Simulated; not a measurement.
Input of a run:

The input input.yaml:

```yaml
crystal:
  lattice:
    - [0.0, 2.790765, 2.790765]
    - [2.790765, 0.0, 2.790765]
    - [2.790765, 2.790765, 0.0]
  atoms:
    - { symbol: Hg, position: [0.0, 0.0, 0.0] }
    - { symbol: S, position: [0.5, 0.5, 0.5] }
hamiltonian:
  xc: lda
  pseudopotentials: { kind: paw }
kpoints:
  mp_grid: { grid: [8, 8, 8] }
scf:
  occupations: { method: fermi_dirac, width: 0.05 }
output:
  forces: true
  stress: true
relax:
  f_tol: 0.01
  max_steps: 40
  cell: { stress_tol: 0.05 }
```

Potentials or basis: built-in PAW.

The run is started by

```bash
$ dft run input.yaml --threads 2 --pin off --max-ram 5632MiB --backend cpu --events-out ev --progress --plain --runs-dir out
```

**Question.** Predict the space group after relaxing (to 0.05 Å).

**Answer.** Fm-3m (No. 225).

**Question.** Estimate the relaxed volume.

**Answer.** 19.65 Å³/atom.

**Question.** Estimate the relaxed cell.

**Answer.** a = 3.817 Å, b = 3.817 Å, c = 3.817 Å, α = 60.00°, β = 60.00°, γ = 60.00°.

Final structure:
```yaml
crystal:
  lattice:
    - [0.00000, 2.69868, 2.69868]
    - [2.69868, 0.00000, 2.69868]
    - [2.69868, 2.69868, 0.00000]
  atoms:
    - { symbol: Hg, position: [0.00000, 0.00000, 0.00000] }
    - { symbol: S, position: [0.50000, 0.50000, 0.50000] }
```

Caveat: the PAW data sets come from PBE, with cores solved anew for the run's functional, which leaves a small shift of forces and pressure. The run has no spin-orbit coupling, so splittings on Hg are missing.

Timing: the LDA cell relaxation behind this (2 atoms in its input) took 3.2 s on 2 threads of AMD EPYC 7R43 (Zen 3), with a peak memory of 0.34 GiB. The host was shared, and the program was a development build.
